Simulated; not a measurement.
# SiC (Moissanite 3C) (F-43m): settings compared, part 2 of 2

The steps go on from the part before.

### 4 Elastic constants, LDA

The input, input.yaml:

```yaml
crystal:
  lattice:
    - [0.0, 2.179, 2.179]
    - [2.179, 0.0, 2.179]
    - [2.179, 2.179, 0.0]
  atoms:
    - { symbol: Si, position: [0.0, 0.0, 0.0] }
    - { symbol: C, position: [0.75, 0.75, 0.75] }
kpoints:
  mp_grid: { grid: [7, 7, 7] }
scf:
  occupations: { method: fermi_dirac, width: 0.05 }
hamiltonian:
  xc: lda
  pseudopotentials: { kind: all_electron, lapw: { basis_error: 0.001 } }
output:
  forces: true
  stress: true
elastic:
  mode: relaxed_ion
  stencil: two_point
```

Potentials or basis: all-electron LAPW, scalar-relativistic.

On the command line:

```
dft run input.yaml --threads 1 --pin off --max-ram 3072MiB --backend cpu --events-out ev --progress --plain --runs-dir out
```

The log of the run:

```text
Warning: RAYON_NUM_THREADS=1 ignored (pool sized by the plan → 1); use --threads N
LAPW: plane waves up to 9.915 Å⁻¹, error target 1.0e-3 eV per atom; small_component_spin mean_spin; C in spheres of 0.854 Å, 6 of its electrons in bands, Dirac shells []; Si in spheres of 0.976 Å, 12 of its electrons in bands, Dirac shells [] (how accurate: hamiltonian.pseudopotentials.lapw.basis_error, Limitations)
Engine: dft, x86_64-unknown-linux-gnu
Pseudopotentials: kind: all_electron
Pseudopotential: Si, LAPW, valence charge 12, lapw/all_electron/scalar/gaussian/Si, Koelling and Harmon's equation, gaussian nucleus
Pseudopotential: C, LAPW, valence charge 6, lapw/all_electron/scalar/gaussian/C, Koelling and Harmon's equation, gaussian nucleus
Functional definition: SPW92
  exchange = slater_x
  correlation = pw_c
Crystal: 2 atoms, lattice volume = 20.692 Å³
Basis set: ecut = 374.51978899970726 eV, 331 PW (Γ), exchange–correlation at level 2
Bands: 13, of which v1, the nominal top of the filled ones, is band 9 counted from 1 (8 counted from 0)
Symmetry: 24 space group operations
Space group: F-43m (ITA 216), of the structure as read, at distance tolerance 2.7e-5 Å
k-points: 20 of 343 (time reversal used)
Non-local potential: Si, projectors of the file, none
Non-local potential: C, projectors of the file, none
Initial density: superposition of atomic densities (chi_scale 0.1, normalization cell, long waves kept (reshape's long-wave potential 0.00 eV rms))
Initial wavefunctions: plane waves of lowest kinetic energy (no species holds an atomic orbital)
Functional: x = slater, c = lda
iter 1 solved again at ethr=2.90e-2 eV; its pass at ethr=1.00e-1 eV (dr2=5.23e0 eV) is discarded
SCF iter   1: F=—  HF=-8896.698279 eV  |F-HF|=—  |Δ(HF+E_count)|=         —  Δρ=1.45e-1  dr2=5.23e0  ethr=2.90e-2  ⟨swp⟩=2.0  Hψ=1802  notcnv=0
preconditioner: auto → none  [insulator: Δε(μ)=3.852 eV  Ē_g=14.761 eV  σ=0.050 eV  W_gap=1.00  n_scr=8 (ndim 8)  ℏωp=23.1 eV  f_vac=0.000  D(μ)=0.00/eV (n_scr^D=0)  ε∞_Penn≈3.4]
iter 2 solved again at ethr=1.38e-3 eV; its pass at ethr=2.90e-2 eV (dr2=2.48e-1 eV) is discarded
SCF iter   2: F=—  HF=-8894.841521 eV  |F-HF|=—  |Δ(HF+E_count)|=    1.86e0  Δρ=4.18e-2  dr2=2.49e-1  ethr=1.38e-3  ⟨swp⟩=2.0  Hψ=1386  notcnv=0
SCF iter   3: F=—  HF=-8894.701239 eV  |F-HF|=—  |Δ(HF+E_count)|=         —  Δρ=1.69e-2  dr2=3.52e-2  ethr=1.38e-3  ⟨swp⟩=3.0  Hψ=802  notcnv=0
the basis was enlarged: its passes take 54.1 KiB over the memory plan, 1 of 1 planned eigensolver slots
SCF iter   4: F=—  HF=-8894.689865 eV  |F-HF|=—  |Δ(HF+E_count)|=   1.14e-2  Δρ=9.49e-4  dr2=1.13e-4  ethr=1.95e-4  ⟨swp⟩=2.0  Hψ=700  notcnv=0
SCF iter   5: F=—  HF=-8894.689844 eV  |F-HF|=—  |Δ(HF+E_count)|=   2.10e-5  Δρ=1.62e-4  dr2=2.94e-6  ethr=6.29e-7  ⟨swp⟩=3.0  Hψ=692  notcnv=0
SCF iter   6: F=—  HF=-8894.689844 eV  |F-HF|=—  |Δ(HF+E_count)|=   8.09e-8  Δρ=4.37e-5  dr2=2.15e-7  ethr=1.63e-8  ⟨swp⟩=2.0  Hψ=620  notcnv=0
SCF iter   7: F=—  HF=-8894.689844 eV  |F-HF|=—  |Δ(HF+E_count)|=   8.93e-8  Δρ=2.88e-6  dr2=8.88e-10  ethr=1.19e-9  ⟨swp⟩=3.0  Hψ=662  notcnv=0
SCF iter   8: F=—  HF=-8894.689844 eV  |F-HF|=—  |Δ(HF+E_count)|=  3.86e-10  Δρ=2.43e-7  dr2=1.03e-11  ethr=4.93e-12  ⟨swp⟩=3.0  Hψ=680  notcnv=0
SCF iter   9: F=—  HF=-8894.689844 eV  |F-HF|=—  |Δ(HF+E_count)|=  9.09e-12  Δρ=3.31e-8  dr2=2.11e-13  ethr=1.72e-12 (applied; sched 1.00e-12)  ⟨swp⟩=2.0  Hψ=620  notcnv=0
SCF iter  10: F=-8894.689844 eV  HF=-8894.689844 eV  |F-HF|=1.09e-11  |Δ(HF+E_count)|=    0.00e0  Δρ=8.94e-10  dr2=1.10e-16  ethr=1.72e-12 (applied; sched 1.00e-12)  ⟨swp⟩=2.0  Hψ=620  notcnv=0
SCF 1 converged in 10 iterations: F = -8894.689844 eV  dr2 = 1.10e-16
Crystal: 2 atoms, lattice volume = 20.651 Å³
Basis set: ecut = 375.0199824668732 eV, 331 PW (Γ), exchange–correlation at level 2
Symmetry: 8 space group operations
k-points: 40 of 343 (time reversal used)
Initial density: handed on by an earlier stage of this run
Initial wavefunctions: plane waves of lowest kinetic energy (no species holds an atomic orbital; no wavefunctions were taken with the density)
iter 1 solved again at ethr=7.30e-8 eV; its pass at ethr=1.00e-1 eV (dr2=1.31e-5 eV) is discarded
SCF iter   1: F=—  HF=-8894.690893 eV  |F-HF|=—  |Δ(HF+E_count)|=         —  Δρ=2.61e-4  dr2=1.46e-5  ethr=7.30e-8  ⟨swp⟩=5.2  Hψ=4845  notcnv=0
preconditioner: auto → none  [insulator: Δε(μ)=1.533 eV  Ē_g=13.930 eV  σ=0.050 eV  W_gap=1.00  n_scr=8 (ndim 8)  ℏωp=23.1 eV  f_vac=0.000  D(μ)=0.00/eV (n_scr^D=0)  ε∞_Penn≈3.8]
[... 83 lines left out ...]
SCF 9 converged in 6 iterations: F = -8894.689782 eV  dr2 = 3.78e-14
relax step   2: F+E_penalty+E_count = -8894.68978156 eV  Δ(F+E_penalty+E_count) = -6.088e-6 eV  max|allowed force component| = 2.498e-7 eV/Å  Δτ_max = 0.0004 Å  (6 SCF iters, accepted)
iter 1 solved again at ethr=1.00e-12 eV; its pass at ethr=1.00e-1 eV (dr2=3.81e-14 eV) is discarded
SCF iter   1: F=—  HF=-8894.689782 eV  |F-HF|=—  |Δ(HF+E_count)|=         —  Δρ=2.92e-8  dr2=4.67e-14  ethr=2.72e-12 (applied; sched 1.00e-12)  ⟨swp⟩=6.5  Hψ=4383  notcnv=0
SCF iter   2: F=-8894.689782 eV  HF=-8894.689782 eV  |F-HF|=3.64e-12  |Δ(HF+E_count)|=   4.29e-9  Δρ=1.45e-8  dr2=1.00e-14  ethr=1.72e-12 (applied; sched 1.00e-12)  ⟨swp⟩=2.0  Hψ=1984  notcnv=0
SCF 10 converged in 2 iterations: F = -8894.689782 eV  dr2 = 1.00e-14
SCF converged after 10 iterations
Free energy (F): -8894.689844 eV
Harris-Foulkes:  -8894.689844 eV  (|F-HF|=1.09e-11)
Internal energy: -8894.689844 eV  (E = F + TS)
E sigma→0 (E₀):  -8894.689844 eV
Fermi energy:    11.292875 eV
--- Per-component energies (eV) ---
  E_band       = -1177.407242
  E_kinetic    = 8901.213881
  E_xc         = -680.987196
  E_electrostatic = -17114.916530  (all electrons and nuclei)
  E_smearing   = -0.000000  (= −TS)
  E_closure    = 0.000000  (closes the sum)
  E_atoms      = -8878.040847  (free atoms, spherical and without spin; not in F)
  Σ components = -8894.689844   (vs F -8894.689844, Δ=0.00e0)
  Basis errors (estimates in eV, not in F): energy 5.2e-4 per atom: plane waves 4.9e-4 (3.0e-4 summed), levels above the bands 7.2e-91, relativity 7.5e-9, radial functions 2.8e-5, core shells 7.4e-13; eigenvalues (radial functions only) 2.1e-6; not estimated: angular momenta, meshes, grids; target (lapw.basis_error) 1.0e-3; muffin-tin radii C 0.854 Å, Si 0.976 Å
--- Forces (eV/Å), atoms counted from 1 ---
  atom   1  Si    -0.00000000     0.00000000     0.00000000
  atom   2  C      0.00000000    -0.00000000     0.00000000
  max |Σ_I F_I| component: 1.39e-17 eV/Å
--- Stress (GPa, compression-positive) ---
       -4.427589       0.000000      -0.000000
        0.000000      -4.427589       0.000000
       -0.000000       0.000000      -4.427589
  P = ⅓ Tr σ = -4.4276 GPa (-44.276 kbar)
--- Band table (eV; the first three rows and the last of 20) ---
  k-point 0: bands = ["-250.2030", "-121.6583", "-78.5045", "-78.5045", "-78.5045", "-4.7872", "10.5333", "10.5333", "10.5333", "16.8087", "17.7269", "17.7269", "17.7269"]
  k-point 1: bands = ["-250.2030", "-121.6582", "-78.5048", "-78.5045", "-78.5045", "-4.3885", "8.6952", "10.2774", "10.2774", "16.9243", "18.1533", "18.1533", "18.4990"]
  k-point 2: bands = ["-250.2030", "-121.6582", "-78.5055", "-78.5046", "-78.5046", "-3.2329", "5.4349", "9.8138", "9.8138", "16.3247", "18.2499", "18.2499", "20.0761"]
  k-point 19: bands = ["-250.2030", "-121.6581", "-78.5057", "-78.5056", "-78.5051", "0.3420", "3.4581", "5.0550", "6.9237", "15.1522", "18.9954", "20.5997", "21.3127"]
--- Elastic constants: 2 strain directions × 2 members + reference (group order 24) ---
  dense FFT box of the reference and of every strained cell: 20×20×20
  strains applied: 11, 23; error gains: componentwise 1.00 (the most a stress slope's error grows in a printed constant), spectral 1.73 (1 for all six strains in a standard setting)
  C = ∂σ_k/∂η_j (tension-positive GPa; Voigt order 11 22 33 23 13 12):
       385.390    125.382    125.382     -0.000      0.000      0.000
       125.382    385.390    125.382     -0.000     -0.000     -0.000
       125.382    125.382    385.390     -0.000      0.000     -0.000
         0.000     -0.000     -0.000    243.380      0.000      0.000
         0.000      0.000      0.000     -0.000    243.380      0.000
         0.000     -0.000      0.000     -0.000      0.000    243.380
  reference stress σ⁰ (GPa):      4.428      4.428      4.428     -0.000      0.000     -0.000
  no Pulay correction (none for the plane-wave cutoff is built on LAPW): the batch's stresses and constants are at fixed plane waves
  C* (energy form; C + prestress term) asymmetry max|C*_kj − C*_jk| = 2.842e-14 GPa — a small one proves nothing (zero by symmetry where the batch's group is 432, −43m or m−3m); a large one is finite-difference/SCF noise where every solve meets its electron count
  moduli (Voigt/Reuss/Hill, GPa): K = 212.05/212.05/212.05   G = 198.03/180.44/189.23   E = 437.55   ν = 0.156
  mechanically stable: yes (min eigenvalue of sym C = 243.38 GPa)
  where every solve meets its electron count the energy-path curvature estimates C_jj along a normal strain and C_jj − ¼(σ⁰_aa + σ⁰_bb) along a shear (ab), closely only under elastic.basis: deformed
  strain η (Voigt 11):  stress-route row diagonal C_11 = 385.39 GPa, energy-path curvature d²(F+E_count)/dδ²/Ω₀ = 385.39 GPa
         δ    σ_11 (GPa)             F (eV)   n_scf  n_hpsi   n_pw
    -2.000e-3       3.6560       -8894.6908879       7   13683    348   relax 0 steps, max|allowed force component| 5.55e-17 eV/Å
     2.000e-3       5.1975       -8894.6886007       7   13600    348   relax 0 steps, max|allowed force component| 1.11e-16 eV/Å
  strain η (Voigt 23):  stress-route row diagonal C_44 = 243.38 GPa, energy-path curvature d²(F+E_count)/dδ²/Ω₀ = 241.17 GPa
         δ    σ_23 (GPa)             F (eV)   n_scf  n_hpsi   n_pw
    -2.000e-3      -0.4868       -8894.6897816       2    6708    348   relax 3 steps, max|allowed force component| 5.52e-7 eV/Å
     2.000e-3       0.4868       -8894.6897816       2    6718    348   relax 2 steps, max|allowed force component| 2.50e-7 eV/Å
```

elastic.tsv:

```text
# convention: tension-positive GPa; Voigt order 11 22 33 23 13 12; engineering shear strains; stresses and constants hold the Pulay correction, whose part of sigma0, of c and of each member's stress the lines and columns named pulay_correction_..._gpa give (of c_energy it is that of c and, on the columns of strains 1 to 3, that of sigma0; of a layer's constants it is that of c in the plane, times a tenth of its plane spacing in ang); where a line pulay_correction_withheld stands none holds it
[... 15 lines left out ...]
6	2.8138557719e-29	-3.1294001783e-29	1.4012984643e-45	-7.8886090522e-31	3.1940075943e-21	2.4338042474e2	-1.3896667098e-16	-1.3896667098e-16	-1.3896667098e-16	-7.8886090522e-31	3.1940075943e-21	2.4338042474e2	nan	nan	nan	nan	nan	nan
```

It took 42 s on 1 thread of Intel Xeon Platinum 8375C at 2.90GHz (Ice Lake), shared host; peak memory 0.33 GiB.

Results:

| Item | Value |
| --- | --- |
| Free energy | -8894.6898 eV |
| Pressure | -4.4 GPa |
| Band gap on the k mesh | 1.55 eV, indirect (least direct gap 4.64 eV) |
| Elastic constants C11, C12, C44 | 385, 125, 243 GPa |
| Voigt bulk modulus | 212 GPa |

Elastic tensor in Voigt notation (GPa, in the Cartesian axes of the cell as first typed):
```
385 125 125   0   0   0
125 385 125   0   0   0
125 125 385   0   0   0
  0   0   0 243   0   0
  0   0   0   0 243   0
  0   0   0   0   0 243
```

Caveat: the cell is more than 3 GPa from zero pressure, which shifts response properties; an odd mesh through Γ misses points on the zone boundary, where band edges often lie.

### 5 Summary

```csv
task,level,k mesh,cutoff (eV),gap on the mesh (eV),pressure (GPa)
band structure,LDA,10 × 10 × 10,350,1.32,-4.4
band structure,RPBE,10 × 10 × 10,348,1.37,6.5
elastic constants,LDA,7 × 7 × 7,375,1.55,-4.4
```

Alike in all rows: potentials or basis all-electron LAPW, scalar-relativistic; no spin polarisation; cell as given; smearing fermi-dirac 0.05 eV; basis error allowed 0.001 eV/atom.

On the cell as given the gap runs from 1.32 eV (LDA) to 1.55 eV (LDA); the meshes differ, which moves gaps too. The pressure there spans -4.4 GPa (LDA) to 6.5 GPa (RPBE); a positive pressure means that this level wants a larger cell, a negative one a smaller.

Caveats: the cell is more than 3 GPa from zero pressure, which shifts response properties (some runs); an odd mesh through Γ misses points on the zone boundary, where band edges often lie (some runs).

Compare energies only between runs with the same functional and basis.

### 6 Against experiment

Step 2. Against the measured gap of SiC, 2.4 eV (indirect; quoted in “Insight into the structural, elastic and electronic properties of a new orthorhombic 6O-SiC polytype”, 2020, pmc:7200658), the calculated 1.32 eV is off by -1.08 eV. The value is that of LDA, without temperature or zero-point motion. Semilocal functionals fall short of measured gaps as a rule.

Step 3. Against the measured gap of SiC, 2.4 eV (indirect; quoted in “Insight into the structural, elastic and electronic properties of a new orthorhombic 6O-SiC polytype”, 2020, pmc:7200658), the calculated 1.37 eV is off by -1.03 eV. The value is that of RPBE, without temperature or zero-point motion. Semilocal functionals fall short of measured gaps as a rule.

Step 4. The gap isn't set beside the deposited one, since this odd mesh misses points on the zone boundary.
